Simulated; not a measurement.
Below is a relaxed structure of MnGa4. The cell was found from a structure generator's guess, not taken from experiment.

These are results of DFT PBE, scalar-relativistic, plane waves, PAW, not measurements. Cutoff 420 eV, Γ-centred mesh, Gaussian smearing, collinear spin.

```cif
data_structure
_symmetry_space_group_name_H-M 'P 1'
_symmetry_Int_Tables_number 1
_cell_length_a 4.0066
_cell_length_b 4.0066
_cell_length_c 7.3215
_cell_angle_alpha 90.000
_cell_angle_beta 90.000
_cell_angle_gamma 120.000
_cell_volume 101.79
loop_
_atom_site_label
_atom_site_type_symbol
_atom_site_fract_x
_atom_site_fract_y
_atom_site_fract_z
_atom_site_occupancy
Mn1 Mn 0.00000 0.00000 0.00000 1
Ga1 Ga 0.33333 0.66667 0.14207 1
Ga2 Ga 0.66667 0.33333 0.85793 1
Ga3 Ga 0.00000 0.00000 0.33474 1
Ga4 Ga 0.00000 0.00000 0.66526 1
```

Formation energies are uncorrected and refer to the elements' standard structures at the same level.

(1) Find its symmetry and describe it.

(2) How far does it lie from the elements in energy?

(3) Is it a metal?

(4) Which magnetic moments does it keep?

Results:

(1) P-3m1 (No. 164). Conventional cell: a = 4.007 Å, c = 7.322 Å. Mn is surrounded by 8 Ga at 2.45–2.54 Å; Ga on its first site has 3 Mn at 2.54 Å, 3 Ga at 2.71 Å and 3 Ga at 3.11 Å; Ga on its second site has 1 Ga at 2.42 Å, 1 Mn at 2.45 Å and 3 Ga at 2.71 Å.

(2) +0.11 eV/atom. A positive value: parting into the elements would lower its energy.

(3) Yes, bands cross the Fermi level on the 12×12×6 mesh.

(4) 0.49 μB per atom net, the space between the atoms included; by site: Mn 2.6 μB.

The last run used collinear spin, a 12×12×6 mesh (in the run's order of axes) for its 5-atom cell and Gaussian smearing of 0.10 eV. Another magnetic order may lie lower. Symmetry constrained the relaxation, so the result can be a saddle point. Another cell of MnGa4 relaxed alike, in Im-3m (a Materials Project cell), lies 275 meV/atom lower, so this cell isn't the stable form at this level.

Wall time of the runs with 5 atoms in the input, where recorded: PBE single point, 3.1 s; PBE cell relaxation (3 runs), 20 s to 1.9 min each. They ran on one thread of AMD EPYC 9R45 (Zen 5). Launch command: `dft run input.yaml --threads 1 --pin off --max-ram 2560MiB --backend cpu --events-out ev --progress --plain --runs-dir out`. Each time covers all that its run computed. The hosts were shared, so the times are rough. The program was a development build.
